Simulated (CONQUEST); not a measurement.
Crystal: BaCu2As2.

```
Ba As Cu
1.0
     4.23319    0.00000    0.00000
     0.00000    4.23319    0.00000
     0.00000    0.00000   11.66683
Ba As Cu
2 4 4
Direct
  0.00000 0.00000 0.00000
  0.50000 0.50000 0.50000
  0.00000 0.00000 0.35686
  0.50000 0.50000 0.85686
  0.00000 0.00000 0.64314
  0.50000 0.50000 0.14314
  0.00000 0.50000 0.25000
  0.50000 0.00000 0.75000
  0.00000 0.50000 0.75000
  0.50000 0.00000 0.25000
```

The cell is a database's computed one.

```yaml
Program: CONQUEST 1.3
Task: single point
Functional: PBE
Potentials_or_basis: PseudoDojo NC PBE, DZP, grid cutoff 150 Ha
k_mesh: 6 × 6 × 3
Occupations: fermi-dirac, width 0.05 eV
Spin: no spin polarisation
```

On this cell: pressure 2.9 GPa; largest force 0.483 eV/Å; band gap on the k mesh none (metal or under the smearing width).

The same run follows on a disturbed copy (atoms moved at random, drawn with an rms of 0.05 Å):

```
Ba As Cu
1.0
     4.23319    0.00000    0.00000
     0.00000    4.23319    0.00000
     0.00000    0.00000   11.66683
Ba As Cu
2 4 4
Direct
  0.49249 0.49894 0.49972
  0.99249 0.99894 0.99972
  0.49024 0.49901 0.86078
  0.99024 0.99901 0.36078
  0.49668 0.50105 0.14112
  0.99668 0.00105 0.64112
  0.00043 0.49657 0.25227
  0.50043 0.99657 0.75227
  0.00400 0.49529 0.75306
  0.50400 0.99529 0.25306
```

Problem. What does the disturbed cell give?

Solution. The energy (extrapolated to zero smearing) moves by -2.7 meV/atom; pressure 2.5 GPa; largest force 0.410 eV/Å; band gap on the k mesh none (metal or under the smearing width).

Forces in eV/Å, atoms in the order of the input:
```
Ba   0.027  0.011  0.108
Ba   0.027  0.011  0.108
As   0.275 -0.040  0.301
As   0.275 -0.040  0.301
As   0.023 -0.106 -0.173
As   0.023 -0.106 -0.173
Cu  -0.045  0.028 -0.075
Cu  -0.045  0.028 -0.075
Cu  -0.269  0.082 -0.139
Cu  -0.269  0.082 -0.139
```

Stress tensor (GPa, compression positive):
```
2.97 0.02 0.37
0.02 2.83 0.09
0.37 0.09 1.68
```

The forces don't sum to zero, so they hold noise of the program's grid.

Caveats: the box holds several primitive cells, so bands are folded and the points are those of the box's own zone; the basis of atomic orbitals isn't converged, which shifts pressures, moduli and gaps.

Of two timed runs behind this (PBE single point), the shorter took 3.4 min of wall time and the longer 3.6 min, on one thread of AMD EPYC 9R45 (Zen 5). Launch command: `OMP_NUM_THREADS=1 Conquest`. The hosts were shared, so the times are rough.
